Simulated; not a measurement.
TlCrSe2 (R3m): majority and minority states

```
CELL_PARAMETERS angstrom
1.66023 0.95853 9.53722
-1.66023 0.95853 9.53722
0.00000 -1.91706 9.53722
ATOMIC_POSITIONS crystal
Cr 0.00390 0.00390 0.00390
Tl 0.83733 0.83733 0.83733
Se 0.61719 0.61719 0.61719
Se 0.72358 0.72358 0.72358
```

The geometry is a structure from the Materials Project, held fixed and not relaxed.

Functional, mesh and filling: PBEsol, 10×10×10 k mesh, Fermi–Dirac smearing of 0.05 eV. LAPW is all-electron LAPW. Site moments are integrated in spheres about the atoms. Start moments (μB): Cr1 0.4.

Problem. Give the density of states by spin, smoothed by a Gaussian of 0.15 eV.

Solution. 
| E − E_F (eV) | majority (states/eV/cell) | minority (states/eV/cell) |
| --- | --- | --- |
| -7.00 | 0.20 | 0.20 |
| -6.75 | 0.25 | 0.25 |
| -6.50 | 0.58 | 0.56 |
| -6.25 | 0.91 | 0.90 |
| -6.00 | 0.73 | 0.72 |
| -5.75 | 0.97 | 0.92 |
| -5.50 | 1.63 | 1.59 |
| -5.25 | 1.48 | 1.51 |
| -5.00 | 1.40 | 1.40 |
| -4.75 | 1.38 | 1.39 |
| -4.50 | 1.27 | 1.23 |
| -4.25 | 1.36 | 1.35 |
| -4.00 | 1.09 | 1.13 |
| -3.75 | 1.01 | 0.97 |
| -3.50 | 1.37 | 1.29 |
| -3.25 | 1.46 | 1.31 |
| -3.00 | 1.42 | 1.41 |
| -2.75 | 1.35 | 1.24 |
| -2.50 | 1.96 | 1.76 |
| -2.25 | 2.27 | 2.45 |
| -2.00 | 1.75 | 1.99 |
| -1.75 | 0.90 | 0.99 |
| -1.50 | 1.27 | 0.39 |
| -1.25 | 1.87 | 0.72 |
| -1.00 | 1.07 | 1.77 |
| -0.75 | 0.48 | 1.45 |
| -0.50 | 0.44 | 0.66 |
| -0.25 | 0.90 | 0.48 |
| 0.00 | 2.12 | 0.52 |
| 0.25 | 2.38 | 1.48 |
| 0.50 | 2.07 | 2.69 |
| 0.75 | 1.70 | 2.72 |
| 1.00 | 1.46 | 2.07 |
| 1.25 | 1.37 | 1.61 |
| 1.50 | 1.32 | 1.40 |
| 1.75 | 1.85 | 1.52 |
| 2.00 | 2.10 | 2.19 |
| 2.25 | 1.11 | 1.72 |
| 2.50 | 0.56 | 0.77 |
| 2.75 | 0.63 | 0.64 |
| 3.00 | 0.73 | 0.75 |
| 3.25 | 0.63 | 0.64 |
| 3.50 | 0.69 | 0.68 |
| 3.75 | 0.70 | 0.72 |
| 4.00 | 0.49 | 0.52 |
| 4.25 | 0.38 | 0.39 |
| 4.50 | 0.47 | 0.44 |
Site moments (μB): Cr1 0.42, Tl2 0.00, Se3 -0.03, Se4 -0.03. Cell moment 0.34 μB.

Problem. How large is the spin polarisation of the states at the Fermi level?

Solution. (N↑ − N↓)/(N↑ + N↓) = +68 %, from 2.37 and 0.45 states/eV; these are averaged over the run's smearing, not the smoothing of the table, and they move with the mesh.

Löwdin populations of d and f shells (filled inner shells left out):

```json
{"shell": "Cr1 3d", "up": "2.82", "down": "2.40"}
```

Further occupied bands lie below the window, the nearest with its top at -11.1 eV.

The runs typed with the search for lower states off end where their start leads. Spin–orbit coupling is left out although heavy atoms are present. These are results for the start and cell typed. The real compound can order otherwise, in a larger cell, or not at all, since semilocal functionals without spin fluctuations often overstate magnetism; near a collapse of the moment, mesh and smearing move it by tens of per cent.

Cost: the run behind this (4 atoms in its input) needed 12 min (wall time) on 2 threads of Arm Neoverse V1, with a peak memory of 1.9 GiB. The command was `dft run input.yaml --threads 2 --pin off --max-ram 6144MiB --backend cpu --events-out ev --progress --plain --runs-dir out`. The host was shared, and the program was a development build.
